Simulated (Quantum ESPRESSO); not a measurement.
# HfS2: equation of state with PBE

Crystal: HfS2.

```xyz
3
Lattice="3.6397 0.0000 0.0000 -1.8198 3.1520 0.0000 0.0000 0.0000 6.0556" Properties=species:S:1:pos:R:3 pbc="T T T"
Hf    0.0000    0.0000    0.0000
S     0.0000    2.1014    1.4294
S     1.8198    1.0507    4.6262
```

The cell is a database's computed one.

| Item | Value |
| --- | --- |
| Program | Quantum ESPRESSO 7.5 |
| Task | equation of state |
| Functional | PBE |
| Potentials or basis | SSSP 1.3 efficiency PBE |
| Cutoff | 816 eV |
| Density cutoff | 5987 eV |
| k mesh | 8 × 8 × 5 |
| Occupations | fermi-dirac, width 0.05 eV |
| Spin | no spin polarisation |

| Item | Value |
| --- | --- |
| Equilibrium volume | 23.59 Å³/atom |
| Bulk modulus at fixed shape and positions | 91 GPa |
| Pressure derivative of the bulk modulus | 4.0 |

Energy against volume, from the lowest point:
```csv
volume (Å³/atom),energy (meV/atom)
21.768,45.78
22.231,24.56
22.694,10.29
23.157,2.30
23.620,0.00
24.084,2.85
24.547,10.37
```

All runs of the series together: 8.1 min on 1 thread of Arm Neoverse V1, on a shared host.

Caveat: the cell was scaled at fixed shape and fractional positions, which overstates the stiffness of a crystal with free parameters, most of all of layers and chains; this functional lacks dispersion, which binds the layers, so the pressure and a relaxed spacing across them are unreliable. The run has no spin-orbit coupling, so splittings on Hf are missing.
